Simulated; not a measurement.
## Run, LaIO

Input file of the program:

```yaml
crystal:
  lattice:
    - [4.119274, 0.0, 0.0]
    - [0.0, 4.119274, 0.0]
    - [0.0, 0.0, 9.071547]
  atoms:
    - { symbol: La, position: [0.0, 0.5, 0.135] }
    - { symbol: La, position: [0.5, 0.0, 0.865] }
    - { symbol: O, position: [0.0, 0.0, 0.0] }
    - { symbol: O, position: [0.5, 0.5, 0.0] }
    - { symbol: I, position: [0.0, 0.5, 0.66] }
    - { symbol: I, position: [0.5, 0.0, 0.34] }
  symmetry: { tolerance: 0.0003 }
kpoints:
  mp_grid: { grid: [6, 6, 3], shift: [0, 0, 0] }
  band_path:
    path:
      - [0.0, 0.0, 0.0]
      - [0.0, 0.5, 0.0]
      - [0.5, 0.5, 0.0]
      - [0.0, 0.0, 0.0]
      - [0.0, 0.0, 0.5]
      - [0.0, 0.5, 0.5]
      - [0.5, 0.5, 0.5]
      - [0.0, 0.0, 0.5]
      - [0.0, 0.5, 0.0]
      - [0.0, 0.5, 0.5]
      - [0.5, 0.5, 0.0]
    npoints: 6
magnetization:
  spin_polarized: false
scf:
  occupations: { method: fermi_dirac }
  lower_state_search: "off"
  max_iter: 200
hamiltonian:
  pseudopotentials: { kind: paw }
  xc: pbe
basis:
  ecutwfc: 420
  fft_grid_basis: typed
output:
  forces: true
  stress: true
  eigenvalues: true
  bader: true
  populations: true
  elf: true
  write_potential: true
  volumetric_format: npy
  dos:
    e_range: [-12, 8]
    de: 0.05
    projected: { site_lists: { I: [I], La: [La], O: [O] } }
checkpoint:
  read: saved_state
```

The saved state is an earlier solution for the same cell, perhaps on another mesh. 

Parts of the output:

```
SCF iter   1: F=—  Δρ=5.13e-4  dr2=4.33e-4
SCF iter   2: F=—  Δρ=2.64e-4  dr2=8.46e-5
SCF iter   3: F=—  Δρ=1.39e-4  dr2=2.86e-5
SCF iter   4: F=—  Δρ=4.69e-5  dr2=3.79e-6
SCF iter   5: F=—  Δρ=1.18e-5  dr2=2.29e-7
SCF iter   6: F=-28672.5933 eV  Δρ=3.42e-6  dr2=1.61e-8
Free energy (F): -28672.5933 eV
Harris-Foulkes:  -28672.5933 eV  (|F-HF|=3.28e-8)
Internal energy: -28672.5933 eV  (E = F + TS)
E sigma→0 (E₀):  -28672.5933 eV
Entropy (-TS):    0.0000 eV (-0.000 meV/atom)
Fermi energy:    9.6944 eV
--- Stress (GPa, compression-positive) ---
        1.9347       0.0000       0.0000
        0.0000       1.9347       0.0000
        0.0000       0.0000       1.1610
  P = ⅓ Tr σ = 1.6768 GPa (16.768 kbar)
--- Löwdin populations: 6 sites ---
  site symbol       q [e]
     0     La     10.2498
     1     La     10.2498
     2      O      6.5187
     3      O      6.5187
     4      I     17.1750
     5      I     17.1750
  spilling = 0.0017 (of n_electrons = 68.0000)
--- Bader charges: 6 sites ---
  site symbol  charge [e]  shift [e]
     0     La      1.9768     0.0003
     1     La      1.9768     0.0003
     2      O     -1.3037     0.0003
     3      O     -1.3037     0.0003
     4      I     -0.6731     0.0000
     5      I     -0.6731     0.0000
```

Origin: a database entry at a rescaled volume. Caveats: f levels without a U or exact exchange are poorly placed.

Time and hardware: the run behind this (6 atoms in its input) took 48 s on one thread (processor not recorded). The program was a development build.
